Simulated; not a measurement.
## K2Se under changes of volume

One of the cells (37.690 Å³/atom); the others are scaled copies at fixed shape and fractional positions:

```
Se K
1.0
     0.00000    3.83800    3.83800
     3.83800    0.00000    3.83800
     3.83800    3.83800    0.00000
Se K
1 2
Direct
  0.00000 0.00000 0.00000
  0.75000 0.75000 0.75000
  0.25000 0.25000 0.25000
```

| Property | Result |
| --- | --- |
| Program | unnamed code |
| Functional | LDA |
| Potentials or basis | built-in PAW |
| Cutoff | 420 eV (not typed: the program's choice for these potentials) |
| k mesh | 6 × 6 × 6 |
| Occupations | fermi-dirac, width 0.05 eV |
| Spin | no spin polarisation |

```tsv
volume (Å³/atom)	energy over the lowest point (meV/atom)	pressure (GPa)	gap on the mesh (eV)
35.428	0.00	-0.5	2.02
36.182	3.26	-0.9	1.98
36.936	8.15	-1.2	1.94
37.690	14.47	-1.5	1.90
38.444	22.07	-1.7	1.86
39.197	30.79	-2.0	1.82
39.951	?	?	?
```

Task: What does the run at 39.951 Å³/atom give?

Result: Energy over the lowest point 40.52 meV/atom; pressure -2.2 GPa; gap on the mesh 1.78 eV.

Worked out: A Birch-Murnaghan fit of order 3 (a polynomial in V^(-2/3)) to the other rows has its minimum at 34.51 Å³/atom, just outside them, with B0 = V·E''(V) = 21 GPa and B' = 4.5. It gives 40.52 meV/atom at 39.951 Å³/atom, against the run's 40.52, and -dE/dV = -2.2 GPa, against -2.2. A straight line through the other rows of the gap, of slope -1.98 eV per unit of ln V, extrapolates to 1.78 eV, against the run's 1.78.

Energies are extrapolated to zero smearing.

Caveats: the PAW data sets come from PBE, with cores solved anew for the run's functional, which leaves a small shift of forces and pressure.

A mesh can miss the band edges. Spin-orbit coupling on Se is left out.

Time and hardware: 7 timed runs behind this (LDA single point; inputs of 3 atoms) took 1.6 to 2.5 s of wall time each (median 2 s), on 2 threads of Intel Xeon Platinum 8375C (Ice Lake). Launch command: `dft run input.yaml --threads 2 --pin off --max-ram 5632MiB --backend cpu --events-out ev --progress --plain --runs-dir out`. The hosts were shared with other jobs. The program was a development build.
